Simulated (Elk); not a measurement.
An Elk run on ScPt with settings drawn from a wide range, so not all are converged; totals and levels move with the basis, and no second program has checked them. These are results of DFT, LDA (von Barth-Hedin), all-electron APW+lo, Dirac cores, scalar-relativistic bands in Elk 11.2.3 with local patches, not measurements. Elk's input is in atomic units.

Command: `OMP_NUM_THREADS=1 elk` The run took 26 s on 1 thread of Intel(R) Xeon(R) Platinum 8259CL CPU @ 2.50GHz (Skylake/Cascade Lake) (shared host), peak memory 0.07 GiB.

```
tasks
  0
  110
  115
  195

xctype
  5

rgkmax
  7

gmaxvr
  12

lmaxapw
  8

lmaxo
  8

lmaxi
  4

nrmtscf
  1

nempty
  8

epspot
  1e-06

epsengy
  1e-05

maxscl
  100

swidth
  0.0005

stype
  3

lradstp
  4

mixtype
  3

hmaxvr
  6

tforce
  .true.

sppath
  './'

avec
  6.26072170575 0.00000000000 0.00000000000
  0.00000000000 6.26072170575 0.00000000000
  0.00000000000 0.00000000000 6.26072170575

atoms
  2
  'Sc.in'
  1
  0.500000000000 0.500000000000 0.500000000000   0.000 0.000 0.000
  'Pt.in'
  1
  0.000000000000 0.000000000000 0.000000000000   0.000 0.000 0.000

ngridk
  8 8 8
```

Muffin-tin radii in the species files: Pt 2.12, Sc 1.82 bohr.

The geometry is COD entry 1537628, unchecked; take it as a test cell. The listed cell was then made from it by scaling, straining or moving an atom.

Spin polarisation is left out, and whether a magnetic state lies lower isn't shown here.

No spin–orbit coupling, which matters for the heavy atoms here.

Task: What does the run give?

Result: It converged; total energy -19200.6056 Ha, charge error 0.0051 e; sphere charges Sc1 17.99, Pt2 75.03 e; gap none; Sc1 core levels 1s 4379.2, 2s 467.9, 2p1/2 386.0, 2p3/2 381.4 eV below the Fermi level; 18 SCF iterations.
